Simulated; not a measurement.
## Energy ranking of Al2Ru structures

The calculation used an electronic-structure code, DFT r2SCAN, scalar-relativistic, plane waves, PAW. All cells share a 500 eV cutoff and Γ-centred k meshes spaced at most 0.3 Å⁻¹ (0.19 for metals, 2π included).

All energies are static (0 K, no zero-point motion). The comparison covers the computed candidates alone. The k mesh leaves about 4 meV/atom of noise in metals. No run is spin-polarised.

| # | started from | space group | atoms | V (Å³/atom) | ΔE (meV/atom) | gap on mesh (eV) | rattle test |
| --- | --- | --- | --- | --- | --- | --- | --- |
| 1 | database cell | Fddd (No. 70) | 6 | 13.7 | 0 | 0.18 | - |
| 2 | database cell | I4/mmm (No. 139) | 3 | 13.7 | 20 | 0.00 | - |
| 3 | a rattled cell | P4/mmm (No. 123) | 3 | 16.7 | 216 | 0.00 | - |
| 4 | cubic Laves (C15) type | Fd-3m (No. 227) | 6 | 14.0 | 743 | 0.00 | - |
| 5 | cuprite type | Pn-3m (No. 224) | 6 | 25.2 | 1577 | 0.00 | falls lower |

The lowest structure: Space group Fddd (No. 70), orthorhombic, a = 4.707 Å, b = 7.979 Å, c = 8.783 Å. Around Al lie 5 Ru at 2.57–2.72 Å, 5 Al at 2.60–2.73 Å and 4 Al at 3.19 Å; around Ru lie 10 Al at 2.57–2.72 Å and 4 Ru at 3.19 Å. Its energy against the elements is -0.768 eV/atom. Energies over the elements count from the lowest elemental structures computed at the same level, with no empirical corrections.

```cif
data_structure
_symmetry_space_group_name_H-M 'Fddd:1'
_symmetry_Int_Tables_number 70
_cell_length_a 4.7067
_cell_length_b 7.9790
_cell_length_c 8.7829
_cell_angle_alpha 90.000
_cell_angle_beta 90.000
_cell_angle_gamma 90.000
_cell_volume 329.84
loop_
_atom_site_label
_atom_site_type_symbol
_atom_site_symmetry_multiplicity
_atom_site_Wyckoff_symbol
_atom_site_fract_x
_atom_site_fract_y
_atom_site_fract_z
_atom_site_occupancy
Al1 Al 16 f 0.75000 0.57905 0.25000 1
Ru1 Ru 8 b 0.75000 0.25000 0.25000 1
```

The second: Space group I4/mmm (No. 139), tetragonal, a = 3.122 Å, c = 8.445 Å. Al is coordinated by 4 Ru at 2.58 Å, 5 Al at 2.69 Å, 1 Ru at 2.88 Å and 4 Al at 3.12 Å; Ru is coordinated by 8 Al at 2.58 Å, 2 Al at 2.88 Å and 4 Ru at 3.12 Å.

Run times: 11 of the runs behind this took 4.1 s to 3.3 min of wall time each (median 44 s), on 1 to 4 threads of various Arm Neoverse and Intel Xeon processors (where recorded). Launch command of the longest: `dft run input.yaml --threads 1 --pin off --max-ram 3072MiB --backend cpu --events-out ev --progress --plain --runs-dir out`. Some hosts were shared with other jobs. The program was a development build.
